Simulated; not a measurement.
**AlN: the effect of functional**

The system is AlN.

```
Al N
1.0
     3.26735    0.00000    0.00000
    -1.63368    2.82961    0.00000
     0.00000    0.00000    4.13097
Al N
2 2
Direct
  0.66667 0.33333 0.25000
  0.33333 0.66667 0.75000
  0.66667 0.33333 0.75000
  0.33333 0.66667 0.25000
```

Measurements of this composition are mostly on another form, of space group No. 186.

The cell isn't the ideal one: volume scaled by 0.96.

Alike in all runs:

```yaml
Program: an electronic-structure code
Task: single point
Potentials_or_basis: all-electron LAPW, scalar-relativistic
Basis_error_allowed: 0.002 eV/atom
k_mesh: 9 × 9 × 7
Occupations: fermi-dirac, width 0.05 eV
Spin: no spin polarisation
```

Q: One run gave: gap on the mesh 4.17 eV; pressure 4.2 GPa. Which functional did it use?
A. LDA
B. PBEsol
C. r2SCAN

A: C.

```tsv
functional	cutoff	gap on the mesh (eV)	pressure (GPa)
LDA	349 eV (chosen from the basis error)	3.59	-0.1
PBEsol	348 eV (chosen from the basis error)	3.49	5.4
r2SCAN	349 eV (chosen from the basis error)	4.17	4.2
```

Caveats: an odd mesh through Γ misses points on the zone boundary, where band edges often lie.

Wall time of the runs with 4 atoms in the input: PBEsol single point, 3.8 s; LDA single point, 4 s; r2SCAN single point, 4.7 s. They ran on 2 threads of Intel Xeon 6975P-C (Granite Rapids). Each time covers all that its run computed. The hosts were shared, so the times are rough. The program was a development build.
